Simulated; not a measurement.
## Cd2SeS under changes of volume

One of the cells (28.023 Å³/atom); the others are scaled copies at fixed shape and fractional positions:

```
CELL_PARAMETERS angstrom
4.29765 0.00000 0.00000
-2.14883 3.72188 0.00000
0.00000 0.00000 7.00787
ATOMIC_POSITIONS crystal
Cd 0.33333 0.66667 0.00964
Cd 0.00000 0.00000 0.49023
Se 0.33333 0.66667 0.62575
S 0.00000 0.00000 0.12238
```

The cell comes from a database or a generator and needn't be the stable form of this composition.

```yaml
Program: an electronic-structure code
Functional: PBE
Potentials_or_basis: built-in PAW
Cutoff: "420 eV (not typed: the program's choice for these potentials)"
k_mesh: 7 × 7 × 4
Occupations: fermi-dirac, width 0.05 eV
Spin: no spin polarisation
```

```csv
volume (Å³/atom),energy over the lowest point (meV/atom),pressure (GPa),gap on the mesh (eV),largest force (eV/Å)
26.342,13.73,3.1,0.82,0.072
26.902,5.14,1.8,0.78,0.060
27.463,0.72,0.7,0.73,0.050
28.023,0.00,-0.3,0.68,0.041
28.584,?,?,?,?
29.144,8.17,-2.0,0.60,0.025
29.705,16.37,-2.7,0.55,0.022
```

Q: What does the run at 28.584 Å³/atom give?

A: Energy over the lowest point 2.60 meV/atom; pressure -1.2 GPa; gap on the mesh 0.64 eV; largest force 0.032 eV/Å.

Worked out: A Birch-Murnaghan fit of order 3 (a polynomial in V^(-2/3)) to the other rows has its minimum at 27.85 Å³/atom with B0 = V·E''(V) = 49 GPa and B' = 4.7 at fixed shape and positions, which overstates the stiffness. It gives 2.61 meV/atom at 28.584 Å³/atom, against the run's 2.60, and -dE/dV = -1.2 GPa, against -1.2. A straight line through the other rows of the gap, of slope -2.25 eV per unit of ln V (its deformation potential), gives 0.64 eV, against the run's 0.64.

Energies are extrapolated to zero smearing.

Caveats: odd divisions of the mesh miss points on the zone boundary, where band edges often lie, so the gap on the mesh can be too wide.

Spin-orbit coupling on Cd, Se is left out.

Time and hardware: 7 timed runs behind this (PBE single point; inputs of 4 atoms) took 3.5 to 4.2 s of wall time each (median 3.6 s), on 2 threads of Intel Xeon Platinum 8488C (Sapphire Rapids). Launch command: `dft run input.yaml --threads 2 --pin off --max-ram 5120MiB --backend cpu --events-out ev --progress --plain --runs-dir out`. The hosts were shared, and the program was a development build.
